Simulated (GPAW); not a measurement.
Here is a GPAW 26.7.0 calculation.

Contents of run.py:

```python
from ase import Atoms
from ase.dft.bandgap import bandgap
from ase.io import write
from ase.units import GPa
from gpaw import GPAW, PW, setup_paths

setup_paths.insert(0, '.')

atoms = Atoms(['Sr', 'Sr', 'Si', 'Si'],
              cell=[[2.415, -5.665, 0.0],
                    [2.415, 5.665, 0.0],
                    [0.0, 0.0, 4.04]],
              scaled_positions=[[0.36, 0.64, 0.25],
                                [0.64, 0.36, 0.75],
                                [0.066, 0.934, 0.25],
                                [0.934, 0.066, 0.75]],
              pbc=True)

calc = GPAW(mode=PW(450),
            xc='PBEsol',
            kpts={'size': (5, 5, 5), 'gamma': True},
            occupations={'name': 'fermi-dirac', 'width': 0.05},
            nbands=26,
            maxiter=120,
            txt='gpaw.txt')
atoms.calc = calc
energy = atoms.get_potential_energy()
forces = atoms.get_forces()
stress = atoms.get_stress()
calc.write('gs.gpw')
write('result.traj', atoms)
print(f'Energy: {energy:.6f} eV')
print('Forces (eV/A):')
print(forces.round(4))
print('Stress (GPa):', (stress / GPa).round(3))
print('Fermi level:', round(calc.get_fermi_level(), 4), 'eV')
print(f'Gap: {bandgap(calc)[0]:.4f} eV, direct: {bandgap(calc, direct=True)[0]:.4f} eV')
```

Potentials or basis: PAW data sets generated in the run's folder for this functional, pw.

Command:

```console
$ gpaw-setup -f PBEsol Si Sr
$ OMP_NUM_THREADS=1 python run.py
```

What does it give for the pressure?

-1.5 GPa.

What does it give for the band gap on the k mesh?

None (metal or under the smearing width).

Predict the largest force.

0.294 eV/Å.

Stress tensor (GPa, compression positive):
```
-1.97  0.00  0.00
 0.00 -1.16  0.00
 0.00  0.00 -1.39
```

Caveat: the cutoff is short for stress and forces, so pressures can be off by a GPa or more.

Run time: a run of the PBEsol single point behind this (4 atoms in its input) needed 17 s on one thread of AMD EPYC 9R45 (Zen 5). The host was shared, so the time is rough.
